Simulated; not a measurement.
Runs of the program on GaSb. Symmetry: F-43m, No. 216, cubic system. The conventional cell has a = 6.118 Å, b = 6.118 Å, c = 6.118 Å, α = 90.00°, β = 90.00°, γ = 90.00°. Around Sb (site symmetry -43m) lie 4 Ga at 2.65 Å. Ga (site symmetry -43m) has 4 Sb at 2.65 Å as nearest neighbours.

| task | level | spin | cell | k mesh | smearing | atoms under strain | q mesh | points for each segment of the path | mesh quality | gap on the mesh (eV) | pressure (GPa) |
| --- | --- | --- | --- | --- | --- | --- | --- | --- | --- | --- | --- |
| single point | PBE | off | as given | 8 × 8 × 8 | gaussian 0.05 eV | - | - | - | not flagged | none | 2.3 |
| relaxation of the atoms | HSE06+D3(BJ) | SOC, no magnetisation | atoms relaxed from: atoms moved at random, drawn with an rms of 0.05 Å | 4 × 4 × 4 | gaussian 0.05 eV | - | - | - | coarse | 0.64 | -1.8 |
| elastic constants | PBEsol | off | as given | 6 × 6 × 6 | fermi-dirac 0.05 eV | relaxed | - | - | not flagged | none | (a) |
| single point | PBEsol | off | as given | 8 × 8 × 8 | gaussian 0.1 eV | - | - | - | not flagged | none | -0.2 |
| phonons | PBEsol | off | as given | 6 × 6 × 6 | fermi-dirac 0.05 eV | - | 2 × 2 × 2 | 8 | not flagged | none | - |

Alike in all rows: potentials or basis built-in PAW; cutoff (eV) 420.

**Question.** Estimate the missing entries.

**Answer.** (a) -0.1.

Caveats: some runs use coarse meshes; this crystal is a semiconductor, whose small gap the functional closes, so the metal is an error of the method (some runs); the PAW data sets come from PBE, with cores solved anew for the run's functional, which leaves a small shift of forces and pressure (some runs); the thresholds are loose for stress (some runs); elastic constants of metals need much finer meshes, so these are rough (some runs).

A k mesh can miss the band edges, and rows without SOC leave out spin-orbit coupling on Ga, Sb.

A gap of «none» marks a metal or a gap under the smearing width.

Wall time of the runs: PBEsol single point (2 atoms), 1.6 s; PBE single point (2 atoms), 2.1 s; PBEsol elastic-constant run (2 atoms), 19 s; PBEsol phonon run, 27 s; HSE06+D3(BJ) relaxation with spin-orbit coupling (2 atoms), 16 min. They ran on 2 threads of Arm Neoverse V1. Launch command: `dft run input.yaml --threads 2 --pin off --max-ram 5632MiB --backend cpu --events-out ev --progress --plain --runs-dir out`. The times give a sense of scale, and aren't a controlled comparison. The hosts were shared, so the times are rough. The program was a development build.
